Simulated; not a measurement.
## Equation of state of NbN from a dense series

```xyz
4
Lattice="2.9670 0.0000 0.0000 -1.4835 2.5695 0.0000 0.0000 0.0000 5.5380" Properties=species:S:1:pos:R:3 pbc="T T T"
Nb    0.0000    1.7130    1.3845
Nb    1.4835    0.8565    4.1535
N     0.0000    0.0000    0.0000
N     0.0000    0.0000    2.7690
```

Atom numbers follow the list: Nb1, Nb2, N3, N4.

Conventional cell: a = 2.967 Å, b = 2.967 Å, c = 5.538 Å, α = 90.00°, β = 90.00°, γ = 120.00°. Nb (atom 1) has 6 N at 2.20 Å as nearest neighbours. N (atom 3) has 6 Nb at 2.20 Å as nearest neighbours.

The geometry is COD entry 1539168, unchecked; take it as a test cell.

All numbers below come from DFT, PBE, all-electron LAPW, scalar-relativistic.

Numerical set-up: a Γ-centred 14×14×7 k mesh, Fermi–Dirac smearing of 0.05 eV, basis error target 0.5 meV/atom, no spin polarisation.

The cell is scaled evenly. Fractional coordinates are held (clamped ions).

```csv
V (Å³/atom),P (GPa)
9.922,29.33
10.133,20.50
10.344,12.56
10.449,8.89
10.555,5.42
10.661,2.12
10.766,-1.02
10.977,-6.80
```

(1) Fit a third-order Birch–Murnaghan curve to the pressures.

(2) Predict the pressure at the withheld volume, 11.188 Å³/atom.

## Answers

(1) P = (3B0/2)(y^(7/2) − y^(5/2))[1 + (3/4)(B0′ − 4)(y − 1)] with y = (V0/V)^(2/3) fits within 0.01 GPa for V0 = 10.731 Å³/atom, B0 = 315.4 GPa and B0′ = 4.33.

(2) There y = 0.9726, so the fit gives -12.02 GPa; the run gave -12.01 GPa.

Time and hardware: 9 timed runs behind this (inputs of 4 atoms) needed 37 s to 1.7 min of wall time each (median 69 s), on one thread of various Arm Neoverse and Intel Xeon processors. Launch command: `dft run input.yaml --threads 1 --pin off --max-ram 4096MiB --backend cpu --events-out ev --progress --plain --runs-dir out`. The hosts were shared, and the program was a development build.
